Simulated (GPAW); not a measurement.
The system is As.

```
As
1.0
     2.70368    0.00000    0.00000
     0.00000    2.70368    0.00000
     0.00000    0.00000    2.70368
As
1
Direct
  0.50000 0.50000 0.50000
```

This isn't the form of As at room conditions, which is rhombohedral.

| Property | Result |
| --- | --- |
| Program | GPAW 26.7.0 |
| Task | relaxation of cell and atoms |
| Functional | PBEsol |
| Dispersion | D3(BJ) |
| Potentials or basis | PAW data sets generated in the run's folder for this functional |
| Cutoff | 600 eV |
| Basis | pw |
| k mesh | 10 × 10 × 10 |
| Occupations | fermi-dirac, width 0.05 eV |
| Spin | no spin polarisation |

At the start: pressure -4.8 GPa; volume 19.76 Å³/atom.

**Question.** How do energy, volume and symmetry change on relaxing?

**Answer.** Over 4 steps the energy falls by 16.2 meV/atom and the volume is 18.73 Å³/atom (-5.2 %); space group Pm-3m (No. 221, to 0.05 Å).

The path:
```tsv
step	energy change (eV)	largest force (eV/Å)	pressure (GPa)	volume (Å³)
1	0.0000	0.0000	-4.78	19.76
2	-0.0115	0.0000	-2.68	19.27
3	-0.0162	0.0000	0.21	18.69
4	-0.0162	0.0000	-0.01	18.73
```

Final structure:
```cif
data_structure
_symmetry_space_group_name_H-M 'P 1'
_symmetry_Int_Tables_number 1
_cell_length_a 2.6558
_cell_length_b 2.6558
_cell_length_c 2.6558
_cell_angle_alpha 90.000
_cell_angle_beta 90.000
_cell_angle_gamma 90.000
_cell_volume 18.73
loop_
_atom_site_label
_atom_site_type_symbol
_atom_site_fract_x
_atom_site_fract_y
_atom_site_fract_z
_atom_site_occupancy
As1 As 0.50000 0.50000 0.50000 1
```

Caveat: the real-space grid changes only in steps as the cell moves; pairwise dispersion overbinds metals, which lowers pressure and volume.

Cost: the PBEsol+D3(BJ) cell relaxation behind this took 15 s on one thread of Arm Neoverse V2. The host was shared, so the time is rough.
